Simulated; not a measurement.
## Al₃Cu₂ (P-3m1): electronic heat capacity and spin susceptibility from the density of states

Computed with an electronic-structure code, DFT PBE, scalar-relativistic, plane waves, PAW.

Plane waves to 420 eV, a k mesh through Γ of 12×12×8 on the computed 5-atom cell and Gaussian smearing (0.10 eV); no spin polarisation.

Relaxed cell: P-3m1, a = 4.143 Å, b = 4.143 Å, c = 5.040 Å, α = 90.00°, β = 90.00°, γ = 120.00°, 5 atoms in the primitive cell. Whether it is the stable form of this composition wasn't checked.

The density of states at the Fermi level is 1.299 states/eV in the cell of 5 atoms (1 formula unit; both spins, tetrahedra on a 18×18×12 mesh).

Task: What Sommerfeld coefficient and Pauli susceptibility does this give?

Result: Per formula unit N(E_F) = 1.299 states/eV. γ = (π²/3) k_B² N(E_F) N_A = 2.357 mJ/(mol K²) per state/eV, so γ = 3.1 mJ/(mol K²), a mole of formula units. χ_P = μ_B² N(E_F) N_A = 3.23×10⁻⁵ emu/mol per state/eV gives 4.2×10⁻⁵ emu/mol. This is the bare band result: a measured γ of the same phase is as a rule larger by a factor 1 + λ from phonons and spin fluctuations, the spin part of χ is larger by the Stoner factor, and a measured χ also holds orbital and core terms. N(E_F) at one energy is sensitive to the mesh where the density of states has sharp peaks.

A run of the PBE single point behind this (5 atoms in its input) took 71 s (wall time) on one thread of Intel Xeon 6975P-C (Granite Rapids), with a peak memory of 0.84 GiB. Launch command: `dft run input.yaml --threads 1 --pin off --max-ram 2560MiB --backend cpu --events-out ev --progress --plain --runs-dir out`. The host was shared, so the time is rough. The program was a development build.
